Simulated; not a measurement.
# HfBe2 (P6/mmm): further runs

One crystal, HfBe2, is run at these levels: PBEsol; tasks: single point.

All numbers are computed with an electronic-structure code; they aren't measurements. Logs are shortened: lines on timing, memory, paths and dates and some standing lists are left out, and cuts for length are marked.

## (1) Starting point

The structure is hexagonal, space group P6/mmm (No. 191). Conventional cell: a = 3.780 Å, b = 3.780 Å, c = 3.170 Å, α = 90.00°, β = 90.00°, γ = 120.00°. Hf (site symmetry 6/mmm) is surrounded by 12 Be at 2.70 Å. Be (site symmetry -6m2) has 3 Be at 2.18 Å as nearest neighbours.

The cell comes from a database or a generator and needn't be the stable form of this composition.

## (2) Single point, PBEsol, 12.29 Å³/atom (volume scaled by 0.94)

input.yaml

```yaml
crystal:
  lattice:
    - [3.7023470028, 0.0, 0.0]
    - [-1.8511735013, 3.206326558, 0.0]
    - [0.0, 0.0, 3.1052470179]
  atoms:
    - { symbol: Hf, position: [0.0, 0.0, 0.0] }
    - { symbol: Be, position: [0.6666666667, 0.3333333333, 0.5] }
    - { symbol: Be, position: [0.3333333333, 0.6666666667, 0.5] }
kpoints:
  mp_grid: { grid: [8, 8, 8] }
scf:
  occupations: { method: fermi_dirac, width: 0.05 }
hamiltonian:
  xc: pbesol
  pseudopotentials: { kind: all_electron, lapw: { basis_error: 0.001 } }
output:
  forces: true
  stress: true
  eigenvalues: true
```

Potentials or basis: all-electron LAPW, scalar-relativistic.

Started as:

```
$ dft run input.yaml --threads 2 --pin off --max-ram 8192MiB --backend cpu --events-out ev --progress --plain --runs-dir out
```

What it wrote:

```text
Warning: RAYON_NUM_THREADS=2 ignored (pool sized by the plan → 2); use --threads N
LAPW: plane waves up to 7.586 Å⁻¹, error target 1.0e-3 eV per atom; small_component_spin mean_spin; Be in spheres of 1.069 Å, 4 of its electrons in bands, Dirac shells []; Hf in spheres of 1.553 Å, 36 of its electrons in bands, Dirac shells [] (how accurate: hamiltonian.pseudopotentials.lapw.basis_error, Limitations)
Engine: dft, x86_64-unknown-linux-gnu
Pseudopotentials: kind: all_electron
Pseudopotential: Hf, LAPW, valence charge 36, lapw/all_electron/scalar/gaussian/Hf, Koelling and Harmon's equation, gaussian nucleus
Pseudopotential: Be, LAPW, valence charge 4, lapw/all_electron/scalar/gaussian/Be, Koelling and Harmon's equation, gaussian nucleus
Functional definition: PBEsol
  exchange = pbesol_x
  correlation = pbesol_c
Crystal: 3 atoms, lattice volume = 36.862 Å³
Basis set: ecut = 219.26039808235882 eV, 277 PW (Γ), exchange–correlation at level 2
Bands: 27, of which v1, the nominal top of the filled ones, is band 22 counted from 1 (21 counted from 0)
Symmetry: 24 space group operations
Space group: P6/mmm (ITA 191), of the structure as read, at distance tolerance 3.3e-5 Å
k-points: 50 of 512
Non-local potential: Hf, projectors of the file, none
Non-local potential: Be, projectors of the file, none
Initial density: superposition of atomic densities (chi_scale 0.1, normalization cell, long waves kept (reshape's long-wave potential 0.00 eV rms))
Initial wavefunctions: plane waves of lowest kinetic energy (no species holds an atomic orbital)
Functional: x = pbesol(κ = 0.804, μ = 0.12345679012345678), c = pbesol(β = 0.046)
iter 1 solved again at ethr=4.05e-3 eV; its pass at ethr=1.00e-1 eV (dr2=1.78e0 eV) is discarded
SCF iter   1: F=—  HF=-410927.381875 eV  |F-HF|=—  |Δ(HF+E_count)|=         —  Δρ=5.07e-2  dr2=1.78e0  ethr=4.05e-3  ⟨swp⟩=2.0  Hψ=8640  notcnv=0
preconditioner: auto → none  [metal: Δε(μ)=0.088 eV  Ē_g=15.942 eV  σ=0.050 eV  W_gap=0.39  n_scr=8 (ndim 8)  ℏωp=32.4 eV  f_vac=0.000  D(μ)=1.18/eV (n_scr^D=8)  sad-step TF]
SCF iter   2: F=—  HF=-410926.604525 eV  |F-HF|=—  |Δ(HF+E_count)|=   7.77e-1  Δρ=2.49e-2  dr2=4.57e-1  ethr=4.05e-3  ⟨swp⟩=2.3  Hψ=3920  notcnv=0
iter 3 solved again at ethr=1.89e-5 eV; its pass at ethr=1.04e-3 eV (dr2=8.30e-3 eV) is discarded
SCF iter   3: F=—  HF=-410926.429340 eV  |F-HF|=—  |Δ(HF+E_count)|=   1.75e-1  Δρ=4.00e-3  dr2=8.30e-3  ethr=1.89e-5  ⟨swp⟩=2.0  Hψ=7060  notcnv=0
SCF iter   4: F=—  HF=-410926.405830 eV  |F-HF|=—  |Δ(HF+E_count)|=         —  Δρ=1.93e-3  dr2=1.59e-3  ethr=1.89e-5  ⟨swp⟩=2.0  Hψ=3913  notcnv=0
the basis was enlarged: its passes take 131.9 KiB over the memory plan, 2 of 2 planned eigensolver slots
SCF iter   5: F=—  HF=-410926.403201 eV  |F-HF|=—  |Δ(HF+E_count)|=   2.63e-3  Δρ=1.03e-3  dr2=5.12e-4  ethr=3.62e-6  ⟨swp⟩=2.0  Hψ=3913  notcnv=0
SCF iter   6: F=—  HF=-410926.402688 eV  |F-HF|=—  |Δ(HF+E_count)|=   5.13e-4  Δρ=2.70e-4  dr2=3.05e-5  ethr=1.16e-6  ⟨swp⟩=2.5  Hψ=3939  notcnv=0
SCF iter   7: F=—  HF=-410926.402682 eV  |F-HF|=—  |Δ(HF+E_count)|=   6.31e-6  Δρ=2.77e-5  dr2=2.28e-7  ethr=6.93e-8  ⟨swp⟩=2.0  Hψ=3913  notcnv=0
SCF iter   8: F=-410926.402681 eV  HF=-410926.402681 eV  |F-HF|=6.40e-10  |Δ(HF+E_count)|=   3.57e-8  Δρ=3.27e-6  dr2=4.01e-9  ethr=5.18e-10  ⟨swp⟩=2.8  Hψ=4035  notcnv=0
SCF 1 converged in 8 iterations: F = -410926.402681 eV  dr2 = 4.01e-9
SCF converged after 8 iterations
Free energy (F): -410926.402681 eV
Harris-Foulkes:  -410926.402681 eV  (|F-HF|=6.40e-10)
Internal energy: -410926.390600 eV  (E = F + TS)
E sigma→0 (E₀):  -410926.396641 eV
Entropy (-TS):   -0.012081 eV (-4.027 meV/atom)
Fermi energy:    14.750173 eV
--- Per-component energies (eV) ---
  E_band       = -2214.372464
  E_kinetic    = 457100.404232
  E_xc         = -8445.162263
  E_electrostatic = -859581.632569  (all electrons and nuclei)
  E_smearing   = -0.012081  (= −TS)
  E_closure    = 0.000000  (closes the sum)
  E_atoms      = -410910.082582  (free atoms, spherical and without spin; not in F)
  Σ components = -410926.402681   (vs F -410926.402681, Δ=0.00e0)
  Basis errors (estimates in eV, not in F): energy 1.6e-4 per atom: plane waves 1.2e-4 (6.4e-5 summed), levels above the bands 7.5e-57, relativity 1.7e-8, radial functions 3.3e-5, core shells 2.3e-7; eigenvalues (radial functions only) 3.2e-6; not estimated: angular momenta, meshes, grids; target (lapw.basis_error) 1.0e-3; muffin-tin radii Be 1.069 Å, Hf 1.553 Å
--- Forces (eV/Å), atoms counted from 1 ---
  atom   1  Hf     0.00000000     0.00000000     0.00000000
  atom   2  Be    -0.00000000     0.00000000     0.00000000
  atom   3  Be     0.00000000    -0.00000000     0.00000000
  max |Σ_I F_I| component: 2.31e-18 eV/Å
--- Stress (GPa, compression-positive) ---
        6.628814       0.000000       0.000000
        0.000000       6.628814       0.000000
        0.000000       0.000000       5.198432
  P = ⅓ Tr σ = 6.1520 GPa (61.520 kbar)
--- Band table (eV; the first three rows and the last of 50) ---
  k-point 0: bands = ["-185.4575", "-185.4575", "-185.4324", "-185.4324", "-185.4192", "-82.6228", "-82.6014", "-46.1691", "-14.8605", "-14.8605", "-14.5516", "3.8259", "3.8565", "3.8675", "3.8675", "3.8705", "3.8705", "3.9122", "6.5619", "13.6498", "13.6498", "14.2577", "18.8225", "19.6616", "19.6616", "20.8265", "20.8265"]
  k-point 1: bands = ["-185.4575", "-185.4575", "-185.4324", "-185.4324", "-185.4192", "-82.6228", "-82.6014", "-46.1652", "-14.8517", "-14.8517", "-14.6348", "3.8260", "3.8566", "3.8644", "3.8644", "3.8762", "3.8762", "3.9035", "6.8501", "13.8720", "13.8720", "14.1839", "18.0829", "18.0829", "18.6254", "21.1943", "22.7665"]
  k-point 2: bands = ["-185.4575", "-185.4575", "-185.4324", "-185.4324", "-185.4192", "-82.6228", "-82.6013", "-46.1556", "-14.8309", "-14.8304", "-14.8304", "3.8262", "3.8569", "3.8570", "3.8570", "3.8842", "3.8902", "3.8902", "7.6462", "13.4579", "14.5303", "14.5303", "16.5214", "16.5214", "19.1706", "21.0336", "21.0469"]
  k-point 49: bands = ["-185.4575", "-185.4575", "-185.4324", "-185.4324", "-185.4192", "-82.6135", "-82.6105", "-46.1368", "-15.0703", "-14.9166", "-14.8784", "3.8374", "3.8475", "3.8531", "3.8582", "3.8704", "3.9041", "3.9065", "10.8281", "11.5009", "13.5130", "13.8360", "14.1866", "18.5952", "20.7881", "22.3662", "22.5931"]
```

It took 6.8 s on 2 threads of AMD EPYC 7R43 (Zen 3), shared host; peak memory 0.38 GiB.

Results:

| Quantity | Value |
| --- | --- |
| Free energy | -410926.4027 eV |
| Pressure | 6.2 GPa |
| Band gap on the k mesh | none (metal or under the smearing width) |

## (3) Single point, PBEsol, 12.55 Å³/atom (volume scaled by 0.96)

Edit input.yaml of step 2 so:

```diff
@@ -2,5 +2,5 @@
   lattice:
-    - [3.7023470028, 0.0, 0.0]
-    - [-1.8511735013, 3.206326558, 0.0]
-    - [0.0, 0.0, 3.1052470179]
+    - [3.7284207281, 0.0, 0.0]
+    - [-1.864210364, 3.2289070665, 0.0]
+    - [0.0, 0.0, 3.1271156752]
   atoms:
```

Potentials or basis: all-electron LAPW, scalar-relativistic.

Started as:

```
$ dft run input.yaml --threads 2 --pin off --max-ram 8192MiB --backend cpu --events-out ev --progress --plain --runs-dir out
```

It took 7.5 s on 2 threads of AMD EPYC 7R43 (Zen 3), shared host; peak memory 0.38 GiB.

Results (log left out):

| Quantity | Value |
| --- | --- |
| Free energy | -410926.4250 eV |
| Pressure | 3.0 GPa |
| Band gap on the k mesh | none (metal or under the smearing width) |

## (4) Single point, PBEsol, 12.81 Å³/atom (volume scaled by 0.98)

Edit input.yaml of step 3 so:

```diff
@@ -2,5 +2,5 @@
   lattice:
-    - [3.7284207281, 0.0, 0.0]
-    - [-1.864210364, 3.2289070665, 0.0]
-    - [0.0, 0.0, 3.1271156752]
+    - [3.754134787, 0.0, 0.0]
+    - [-1.8770673935, 3.2511760948, 0.0]
+    - [0.0, 0.0, 3.1486826717]
   atoms:
```

Started as:

```
$ dft run input.yaml --threads 2 --pin off --max-ram 8192MiB --backend cpu --events-out ev --progress --plain --runs-dir out
```

Wall time 6.7 s (2 threads of AMD EPYC 7R43 (Zen 3), shared host); peak memory 0.37 GiB.

The run converged. Its results:

```yaml
Free_energy: -410926.4329 eV
Pressure: 0.2 GPa
Band_gap_on_the_k_mesh: none (metal or under the smearing width)
```

## (5) Single point, PBEsol, 13.07 Å³/atom

Edit input.yaml of step 4 so:

```diff
@@ -2,5 +2,5 @@
   lattice:
-    - [3.754134787, 0.0, 0.0]
-    - [-1.8770673935, 3.2511760948, 0.0]
-    - [0.0, 0.0, 3.1486826717]
+    - [3.7795013321, 0.0, 0.0]
+    - [-1.889750666, 3.2731441672, 0.0]
+    - [0.0, 0.0, 3.1699582]
   atoms:
```

Started as:

```
$ dft run input.yaml --threads 2 --pin off --max-ram 8192MiB --backend cpu --events-out ev --progress --plain --runs-dir out
```

It took 7.5 s on 2 threads of AMD EPYC 7R43 (Zen 3), shared host; peak memory 0.36 GiB.

It converged, with:

```
Free energy            : -410926.4276 eV
Pressure               : -2.4 GPa
Band gap on the k mesh : none (metal or under the smearing width)
```

## (6) Single point, PBEsol, 13.33 Å³/atom (volume scaled by 1.02)

Edit input.yaml of step 5 so:

```diff
@@ -2,5 +2,5 @@
   lattice:
-    - [3.7795013321, 0.0, 0.0]
-    - [-1.889750666, 3.2731441672, 0.0]
-    - [0.0, 0.0, 3.1699582]
+    - [3.8045318717, 0.0, 0.0]
+    - [-1.9022659358, 3.2948212504, 0.0]
+    - [0.0, 0.0, 3.1909519125]
   atoms:
```

Potentials or basis: all-electron LAPW, scalar-relativistic.

Started as:

```
$ dft run input.yaml --threads 2 --pin off --max-ram 8192MiB --backend cpu --events-out ev --progress --plain --runs-dir out
```

Run time: 5.9 s. Hardware: 2 threads of AMD EPYC 7R43 (Zen 3), shared host; peak memory 0.37 GiB.

It converged, with:

```yaml
Free_energy: -410926.4102 eV
Pressure: -4.7 GPa
Band_gap_on_the_k_mesh: none (metal or under the smearing width)
```

## (7) Single point, PBEsol, 13.59 Å³/atom (volume scaled by 1.04)

Edit input.yaml of step 6 so:

```diff
@@ -2,5 +2,5 @@
   lattice:
-    - [3.8045318717, 0.0, 0.0]
-    - [-1.9022659358, 3.2948212504, 0.0]
-    - [0.0, 0.0, 3.1909519125]
+    - [3.8292373164, 0.0, 0.0]
+    - [-1.9146186581, 3.3162167931, 0.0]
+    - [0.0, 0.0, 3.21167296]
   atoms:
```

Started as:

```
$ dft run input.yaml --threads 2 --pin off --max-ram 8192MiB --backend cpu --events-out ev --progress --plain --runs-dir out
```

Run time: 5.9 s. Hardware: 2 threads of AMD EPYC 7R43 (Zen 3), shared host; peak memory 0.36 GiB.

The run converged. Its results:

| Item | Value |
| --- | --- |
| Free energy | -410926.3819 eV |
| Pressure | -6.8 GPa |
| Band gap on the k mesh | none (metal or under the smearing width) |

## (8) Single point, PBEsol, 13.86 Å³/atom (volume scaled by 1.06)

Edit input.yaml of step 7 so:

```diff
@@ -2,5 +2,5 @@
   lattice:
-    - [3.8292373164, 0.0, 0.0]
-    - [-1.9146186581, 3.3162167931, 0.0]
-    - [0.0, 0.0, 3.21167296]
+    - [3.8536280206, 0.0, 0.0]
+    - [-1.9268140102, 3.3373397625, 0.0]
+    - [0.0, 0.0, 3.2321300273]
   atoms:
```

Started as:

```
$ dft run input.yaml --threads 2 --pin off --max-ram 8192MiB --backend cpu --events-out ev --progress --plain --runs-dir out
```

Wall time 6.6 s (2 threads of AMD EPYC 7R43 (Zen 3), shared host); peak memory 0.36 GiB.

It converged, with:

```
Free energy            : -410926.3436 eV
Pressure               : -8.8 GPa
Band gap on the k mesh : none (metal or under the smearing width)
```

## (9) For comparison

An earlier run on the cell as given: functional PBEsol; potentials or basis all-electron LAPW, scalar-relativistic; cutoff 208 eV (chosen from the basis error); basis error allowed 0.001 eV/atom; k mesh 8 × 8 × 8; occupations fermi-dirac, width 0.05 eV; no spin polarisation.

- Pressure: -2.4 GPa
- Band gap on the k mesh: none (metal or under the smearing width)
